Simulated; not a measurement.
SrNbO$_{3}$ (Pm-3m)

Method: DFT PBE, scalar-relativistic, plane waves, PAW.

Plane waves to 420 eV, a k mesh through Γ of 10×10×10 on the computed 5-atom cell and Gaussian smearing (0.10 eV); no spin polarisation.

The structure is relaxed at this level of theory with its symmetry kept. Whether it is the stable form of this composition wasn't checked.

```yaml
crystal:
  lattice:
    - [4.06205, 0.00000, 0.00000]
    - [0.00000, 4.06205, 0.00000]
    - [0.00000, 0.00000, 4.06205]
  atoms:
    - { symbol: Sr, position: [0.50000, 0.50000, 0.50000] }
    - { symbol: Nb, position: [0.00000, 0.00000, 0.00000] }
    - { symbol: O, position: [0.00000, 0.50000, 0.00000] }
    - { symbol: O, position: [0.00000, 0.00000, 0.50000] }
    - { symbol: O, position: [0.50000, 0.00000, 0.00000] }
```

| Property | Result |
| --- | --- |
| Space group | Pm-3m (No. 221) |
| Volume per atom | 13.40 Å³ |
| Formation energy from the elements' standard states (uncorrected) | -2.822 eV/atom |
| Kohn–Sham band gap | none (metal) |
| Density of states at the Fermi level | 1.23 states/eV per cell |
| Löwdin character within 0.5 eV of the Fermi level | Nb 4d 79 %, O 2p 15 %, unprojected 4 % |
| Bulk modulus | 173 GPa |
| Its pressure derivative | 4.4 |
| Bader charges (e) | Sr (1 in the cell) 1.60, Nb (1 in the cell) 2.37, O (3 in the cell) -1.32 |

Spin polarisation was left out, and a magnetic state may lie lower.

Symmetry holds off the tilts and polar distortions that many cubic perovskites undergo.

Timing: 12 of the runs behind this needed 2.9 to 48 s of wall time each (median 4.8 s), on one thread of Arm Neoverse V2 (where recorded). Among them: PBE single point (8 runs), 4.2 to 48 s each; PBE cell relaxation, 20 s. This isn't a like-for-like benchmark. Some hosts were shared, so the times are rough. The program was a development build.
